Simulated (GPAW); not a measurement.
# CdO (Monteponite) (Fm-3m) in GPAW: further runs, part 2 of 3

GPAW 26.7.0.

### Step 4. Equation of state, PBE+D3

Contents of run.py:

```python
from ase import Atoms
from ase.calculators.mixing import SumCalculator
from ase.eos import EquationOfState
from ase.io import Trajectory
from ase.units import GPa
from dftd3.ase import DFTD3
from gpaw import GPAW, PW

atoms = Atoms(['Cd', 'O'],
              cell=[[0.0, 2.3495, 2.3495],
                    [2.3495, 0.0, 2.3495],
                    [2.3495, 2.3495, 0.0]],
              scaled_positions=[[0.0, 0.0, 0.0],
                                [0.5, 0.5, 0.5]],
              pbc=True)

traj = Trajectory('eos.traj', 'w')
volumes, energies = [], []
for x in [0.94, 0.96, 0.98, 1.0, 1.02, 1.04, 1.06]:
    a = atoms.copy()
    a.set_cell(atoms.cell * x**(1 / 3), scale_atoms=True)
    calc = GPAW(mode=PW(800),
                xc='PBE',
                kpts={'size': (8, 8, 8), 'gamma': True},
                occupations={'name': 'fermi-dirac', 'width': 0.05},
                nbands=18,
                convergence={'density': 1e-05, 'energy': 1e-05},
                maxiter=150,
                txt=f'eos-{x:.2f}.txt')
    a.calc = SumCalculator([calc, DFTD3(method='pbe', damping='d3zero')])
    energies.append(a.get_potential_energy())
    volumes.append(a.get_volume())
    p = -a.get_stress()[:3].mean() / GPa
    calc.write(f'eos-{x:.2f}.gpw')
    traj.write(a)
    print(f'{x:.2f} {volumes[-1]:10.4f} A^3 {energies[-1]:14.6f} eV {p:9.3f} GPa', flush=True)

v0, e0, B = EquationOfState(volumes, energies, eos='birchmurnaghan').fit()
print(f'V0 = {v0:.4f} A^3, E0 = {e0:.6f} eV, B0 = {B / GPa:.2f} GPa')
```

On the command line:

```sh
> OMP_NUM_THREADS=1 python run.py
```

Wall time 2.2 min (1 thread of Arm Neoverse V1, shared host); peak memory 0.27 GiB.

It converged, with:

| Quantity | Value |
| --- | --- |
| Equilibrium volume | 13.32 Å³/atom |
| Bulk modulus | 126 GPa |
| Pressure derivative of the bulk modulus | 4.7 |

Energy against volume, from the lowest point:
```tsv
volume (Å³/atom)	energy (meV/atom)
12.191	44.34
12.451	25.15
12.710	11.75
12.970	3.54
13.229	0.00
13.488	0.56
13.748	4.86
```

Zero-point motion and thermal expansion aren't in these numbers.

### Step 5. Equation of state, PBE

Contents of run.py:

```python
from ase.eos import EquationOfState
from ase.io import Trajectory, read
from ase.units import GPa
from gpaw import GPAW

atoms = read('CdO.cif')

traj = Trajectory('eos.traj', 'w')
volumes, energies = [], []
for x in [0.94, 0.96, 0.98, 1.0, 1.02, 1.04, 1.06]:
    a = atoms.copy()
    a.set_cell(atoms.cell * x**(1 / 3), scale_atoms=True)
    calc = GPAW(mode='lcao',
                h=0.18,
                basis='dzp',
                xc='PBE',
                kpts={'size': (8, 8, 8), 'gamma': True},
                occupations={'name': 'fermi-dirac', 'width': 0.05},
                convergence={'density': 1e-05, 'energy': 1e-05},
                maxiter=150,
                txt=f'eos-{x:.2f}.txt')
    a.calc = calc
    energies.append(a.get_potential_energy(force_consistent=True))
    volumes.append(a.get_volume())
    calc.write(f'eos-{x:.2f}.gpw')
    traj.write(a)
    print(f'{x:.2f} {volumes[-1]:10.4f} A^3 {energies[-1]:14.6f} eV', flush=True)

v0, e0, B = EquationOfState(volumes, energies, eos='birchmurnaghan').fit()
print(f'V0 = {v0:.4f} A^3, E0 = {e0:.6f} eV, B0 = {B / GPa:.2f} GPa')
```

Contents of CdO.cif:

```cif
data_CdO
_cell_length_a 3.32269476
_cell_length_b 3.32269476
_cell_length_c 3.32269476
_cell_angle_alpha 60.00000000
_cell_angle_beta 60.00000000
_cell_angle_gamma 60.00000000
_space_group_name_H-M_alt 'P1'
_space_group_name_Hall 'P 1'
_space_group_IT_number 1
loop_
_space_group_symop_operation_xyz
'x,y,z'
loop_
_atom_site_label
_atom_site_type_symbol
_atom_site_symmetry_multiplicity
_atom_site_Wyckoff_symbol
_atom_site_fract_x
_atom_site_fract_y
_atom_site_fract_z
_atom_site_occupancy
Cd1 Cd 1 a 0.0000000000 0.0000000000 0.0000000000 1
O1 O 1 a 0.5000000000 0.5000000000 0.5000000000 1
```

Potentials or basis: GPAW PAW data sets (gpaw-data 1.2.1), lcao:dzp.

On the command line:

```sh
> OMP_NUM_THREADS=1 python run.py
```

The program printed:

```text
__  _  _
 | _ |_)|_||  |
 |__||  | ||/\| - 26.7.0

Input parameters:
  mode=LCAO(),
  basis={'default': 'dzp'},
  convergence={'density': 1e-05, 'energy': 1e-05},
  h=0.18,
  kpts=MonkhorstPack(size=(8, 8, 8), gamma=True),
  maxiter=150,
  occupations=Occupations(name='fermi-dirac', width=0.05),
  xc=XC(name='PBE')

                 O

       Cd

Atoms  # Å, Bohr magnetons
|   | symbol |        x |        y |        z |    initial magnetic moments |
|---|--------|----------|----------|----------|-----------------------------|
| 0 |     Cd | 0.000000 | 0.000000 | 0.000000 | ( 0.0000,  0.0000,  0.0000) |
| 1 |      O | 3.254866 | 1.879198 | 1.328793 | ( 0.0000,  0.0000,  0.0000) |

Unit cell  # Å
| periodic |        x |        y |        z |  lengths |    angles |
|----------|----------|----------|----------|----------|-----------|
|      yes | 3.254866 | 0.000000 | 0.000000 | 3.254866 | 60.000000 |
|      yes | 1.627433 | 2.818796 | 0.000000 | 3.254866 | 60.000000 |
|      yes | 1.627433 | 0.939599 | 2.657587 | 3.254866 | 60.000000 |

Number of symmetries: 48
Symmetry operations  # r_c * U_cc + t_c -> r_c
|    | kind |            matrix            |
|----|------|------------------------------|
|  0 |  σ   |  1, 0, 0,  1, 0,-1,  1,-1, 0 |
|  1 |  C2  |  1, 0, 0,  1,-1, 0,  1, 0,-1 |
|  2 |  E   |  1, 0, 0,  0, 1, 0,  0, 0, 1 |
|  3 |  σ   |  1, 0, 0,  0, 0, 1,  0, 1, 0 |
|  4 |  C4  |  1, 0,-1,  1, 0, 0,  1,-1, 0 |
|  5 |  S6  |  1, 0,-1,  1,-1, 0,  1, 0, 0 |
|  6 |  σ   |  1, 0,-1,  0, 1,-1,  0, 0,-1 |
|  7 |  C3  |  1, 0,-1,  0, 0,-1,  0, 1,-1 |
|  8 |  S6  |  1,-1, 0,  1, 0, 0,  1, 0,-1 |
|  9 |  C4  |  1,-1, 0,  1, 0,-1,  1, 0, 0 |
| 10 |  C3  |  1,-1, 0,  0,-1, 1,  0,-1, 0 |
| 11 |  σ   |  1,-1, 0,  0,-1, 0,  0,-1, 1 |
| 12 |  σ   |  0, 1, 0,  1, 0, 0,  0, 0, 1 |
| 13 |  C4  |  0, 1, 0,  0, 1,-1, -1, 1, 0 |
| 14 |  C3  |  0, 1, 0,  0, 0, 1,  1, 0, 0 |
| 15 |  S6  |  0, 1, 0, -1, 1, 0,  0, 1,-1 |
| 16 |  C2  |  0, 1,-1,  1, 0,-1,  0, 0,-1 |
[... 17 lines left out ...]
| 34 |  S4  |  0,-1, 0,  0,-1, 1,  1,-1, 0 |
| 35 |  C2  |  0,-1, 0, -1, 0, 0,  0, 0,-1 |
| 36 |  C2  | -1, 1, 0,  0, 1, 0,  0, 1,-1 |
| 37 |  S6  | -1, 1, 0,  0, 1,-1,  0, 1, 0 |
| 38 |  S4  | -1, 1, 0, -1, 0, 1, -1, 0, 0 |
| 39 |  C3  | -1, 1, 0, -1, 0, 0, -1, 0, 1 |
| 40 |  S6  | -1, 0, 1,  0, 0, 1,  0,-1, 1 |
| 41 |  C2  | -1, 0, 1,  0,-1, 1,  0, 0, 1 |
| 42 |  C3  | -1, 0, 1, -1, 1, 0, -1, 0, 0 |
| 43 |  S4  | -1, 0, 1, -1, 0, 0, -1, 1, 0 |
| 44 |  C2  | -1, 0, 0,  0, 0,-1,  0,-1, 0 |
| 45 |  i   | -1, 0, 0,  0,-1, 0,  0, 0,-1 |
| 46 |  σ   | -1, 0, 0, -1, 1, 0, -1, 0, 1 |
| 47 |  C2  | -1, 0, 0, -1, 0, 1, -1, 1, 0 |

BZ-sampling:
  Number of BZ points: 512
[... 300 lines left out ...]
    charge:  0.0  # [|e|]
    compensation charges:
      type: gauss
      rc: 0.21  # [Å]
      lmax: 2
    cutoffs:
      filter: 1.17  # [Å]
      core: 0.83  # [Å]
    projectors
    | kind |    occ | energy [eV] | rcut [Å] |
    |------|--------|-------------|----------|
    |   2s |  2.000 |     -23.961 |    0.688 |
    |   2p |  4.000 |      -9.029 |    0.598 |
    |    s |        |       3.251 |    0.688 |
    |    p |        |      18.182 |    0.598 |
    |    d |        |       0.000 |    0.619 |

    LCAO basis set for O:
      Name: dzp
      File: <dir>
      Number of radial functions: 5
      Number of spherical harmonics: 13
        l=0, rc=4.3438 Bohr: 2s-sz confined orbital
        l=1, rc=5.3906 Bohr: 2p-sz confined orbital
        l=0, rc=2.2969 Bohr: 2s-dz split-valence wave
        l=1, rc=2.8906 Bohr: 2p-dz split-valence wave
        l=2, rc=5.3906 Bohr: d-type Gaussian polarization
      Number of RI-basis functions 0

Reference energy: -154213.970638  # eV

eigensolver:
  <gpaw.new.lcao.eigensolver.LCAOEigensolver object>
density mixing:
  MSR1-Mixer
  Pratt-step length: 0.05
  Maximum mixing coefficient: 0.75
  Old densities: 10
  SVD Regularization: 0.005
  Good broyden scale: 1.0
  Trust region scale: 1.0
  Backstep threshold: 4.0
  History deletion threshold: 6.0
  Fourier metric: weight=20.0, sigma=0.015

occupation numbers:
  Fermi-Dirac:
    width: 0.0500  # eV

FastPoissonSolver using
    Stencil: 12*3+1=37 point O(h^6) finite-difference Laplacian
    FFT axes: [np.int64(0), np.int64(1), np.int64(2)]
    FST axes: []

xc functional:
  name: PBE with 2 nearest neighbor stencil
interpolation: tri-quintic # 5. degree polynomial

convergence criteria:
[... 6 lines left out ...]
|iter     | |      energy | eigst |  dens |
|---------|-|-------------|-------|-------|
|iter:   1| |   -7.979908 |      c|       |
|iter:   2| |   -7.733808 |      c| -1.09 |
|iter:   3| |   -7.156809 |      c| -1.14 |
|iter:   4| |   -7.149625 |      c| -1.59 |
|iter:   5| |   -7.146158 |      c| -1.83 |
|iter:   6| |   -7.146150 |      c| -3.50 |
|iter:   7| |   -7.146151c|      c| -4.21 |
|iter:   8| |   -7.146152c|      c| -4.60 |
|iter:   9| |   -7.146152c|      c| -6.43c|

Converged in 9 steps
Energy contributions relative to reference atoms: (reference = -154213.970638)

Energy contributions:
  Kinetic:          29.601765
  Coulomb:         -24.599259
  Zero:              0.382312
  External:          0.000000
  Xc:              -12.530520
  Entropy:          -0.000900
  Spinorbit:         0.000000
  ----------------------------
  Free energy:      -7.146602
  Extrapolated:     -7.146152

dipole moment: (-21.171519, -12.223382, -8.643237)  # |e|*Ang

Fermi level: 7.478
Eigenvalues  # (at kpt = [0.000, 0.000, 0.000])
| band index |      eig [eV] | occ [0-2] |
|------------|---------------|-----------|
|          0 |       -10.575 |     2.000 |
|        ... |               |           |
|          2 |         0.508 |     2.000 |
|          3 |         0.509 |     2.000 |
|          4 |         0.831 |     2.000 |
|          5 |         0.831 |     2.000 |
|          6 |         5.709 |     2.000 |
|          7 |         5.709 |     2.000 |
|          8 |         5.733 |     2.000 |
|          9 |         7.007 |     2.000 |
|         10 |        26.464 |     0.000 |
|         11 |        26.464 |     0.000 |
|         12 |        26.464 |     0.000 |

No gap
No difference between direct/indirect transitions
# Writing to eos-0.94.gpw (mode='')
```

stdout:

```text
0.94    24.3828 A^3      -7.146602 eV
0.96    24.9016 A^3      -7.188428 eV
0.98    25.4204 A^3      -7.216943 eV
1.00    25.9392 A^3      -7.233690 eV
1.02    26.4580 A^3      -7.240211 eV
1.04    26.9768 A^3      -7.236916 eV
1.06    27.4955 A^3      -7.224687 eV
V0 = 26.5293 A^3, E0 = -7.240243 eV, B0 = 149.87 GPa
```

Run time: 8.2 min. Hardware: 1 thread of Arm Neoverse V1, shared host; peak memory 0.31 GiB.

What came out:

```yaml
Equilibrium_volume: 13.26 Å³/atom
Bulk_modulus: 150 GPa
Pressure_derivative_of_the_bulk_modulus: "4.0 (rough: it moves with the points fitted)"
```

Energy against volume, from the lowest point:
| volume (Å³/atom) | energy (meV/atom) |
| --- | --- |
| 12.191 | 46.80 |
| 12.451 | 25.89 |
| 12.710 | 11.63 |
| 12.970 | 3.26 |
| 13.229 | 0.00 |
| 13.488 | 1.65 |
| 13.748 | 7.76 |

Caveat: the basis of atomic orbitals isn't converged, which shifts pressures, moduli and gaps.

(Part 2 of 3 ends here.)
